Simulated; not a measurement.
**Pm-3m: 4 crystals compared**

All 4 crystals share space group Pm-3m (No. 221) and the same kinds of sites, 2 atoms in the primitive cell. They are database entries and needn't be the stable phases. The set is a selection: crystals with gaps under 0.25 eV or edges off the refined points were left out. Cells are relaxed by PAW under the functional.

Quantity: Kohn-Sham band edges (the gap between refined extrema, the direct gap on the fine mesh). Level: PBEsol, all-electron LAPW, scalar-relativistic.

| crystal | cell (conventional) | fine k mesh | smearing (eV) |
| --- | --- | --- | --- |
| CsH | a = 3.725 Å | 10×10×10 | none |
| CsCl | a = 4.065 Å | 10×10×10 | none |
| CsBr | a = 4.240 Å | 10×10×10 | none |
| CsI | a = 4.503 Å | 10×10×10 | none |

Question: Rank them by ε∞ without local fields (PAW), lowest first.
A. CsH
B. CsBr
C. CsI
D. CsCl

Answer: D (3.28), B (3.51), C (3.92), A (4.14).

All values:

```json
{"crystal": "CsH", "gap (eV)": "2.54", "least direct gap (eV)": "2.54", "ε∞ without local fields (PAW)": "4.14"}
{"crystal": "CsCl", "gap (eV)": "5.22", "least direct gap (eV)": "5.22", "ε∞ without local fields (PAW)": "3.28"}
{"crystal": "CsBr", "gap (eV)": "4.45", "least direct gap (eV)": "4.45", "ε∞ without local fields (PAW)": "3.51"}
{"crystal": "CsI", "gap (eV)": "3.85", "least direct gap (eV)": "3.93", "ε∞ without local fields (PAW)": "3.92"}
```

Limits of these numbers: no spin-orbit coupling on heavy atoms; semilocal gaps are low, and light masses and ε∞ follow the gap.

Time and hardware: 12 timed runs behind this (inputs of 2 atoms) needed 4.6 s to 1.7 min of wall time each (median 25 s), on one thread of various Arm Neoverse and Intel Xeon processors. Launch command: `dft run input.yaml --threads 1 --pin off --max-ram 3072MiB --backend cpu --events-out ev --progress --plain --runs-dir out`. The hosts were shared, and the program was a development build.
